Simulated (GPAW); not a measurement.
Runs of GPAW 26.7.0 on NbB2. The structure is hexagonal, space group P6/mmm (No. 191). The conventional cell has a = 3.086 Å, b = 3.086 Å, c = 3.306 Å, α = 90.00°, β = 90.00°, γ = 120.00°. Around Nb (site symmetry 6/mmm) lie 12 B at 2.43 Å. Around B (site symmetry -6m2) lie 3 B at 1.78 Å. 

| task | level | potentials or basis | U | cutoff (eV) | maxiter | convergence | kernel | eta | response ecut | other keys | mesh quality | gap on the mesh (eV) | pressure (GPa) |
| --- | --- | --- | --- | --- | --- | --- | --- | --- | --- | --- | --- | --- | --- |
| single point | LDA+U | the program's PAW data sets (release 1.2.1) made for this functional, pw | Nb d U = 7 eV | 650 | 120 | default | - | - | - | - | not flagged | none | 2.5 |
| single point | PBE | GPAW PAW data sets (gpaw-data 1.2.1), pw | - | 600 | 120 | default | - | - | - | - | not flagged | none | (a) |
| energy-loss spectrum | LDA+U | the program's PAW data sets (release 1.2.1) made for this functional, pw | Nb d U = 7 eV | 650 | 75 | - | RPA | 0.3 eV | 120 eV | several, not listed | coarse | none | - |
| single point | LDA | the program's PAW data sets (release 1.2.1) made for this functional, pw | - | 650 | 120 | default | - | - | - | - | not flagged | none | -6.6 |

Alike in all rows: no spin polarisation; cell as given; k mesh 8 × 8 × 7; smearing fermi-dirac 0.05 eV.

Problem. Fill in the values left out.

Solution. (a) 5.2.

Caveats: some runs use coarse meshes; the cutoff is short for stress and forces, so pressures can be off by a GPa or more (some runs); U without spin polarisation on a metal has little footing (some runs); the U is typed as a test and isn't derived for this compound (some runs); the highest transitions drop out of the frequency grid (some runs); response on these states lacks terms of the Hamiltonian (some runs); the Lanczos chain is short for so many electrons, so humps in the spectrum may be artefacts (some runs).

A k mesh can miss the band edges, and the runs leave out spin-orbit coupling on Nb.

A gap of «none» marks a metal or a gap under the smearing width.

Cost: 4 timed runs behind this (inputs of 3 atoms) needed 14 to 38 s of wall time each, on one thread of Arm Neoverse V1. Among them: LDA single point, 14 s; PBE single point, 16 s; LDA+U single point, 22 s. Each time covers all that its run computed. The hosts were shared with other jobs.
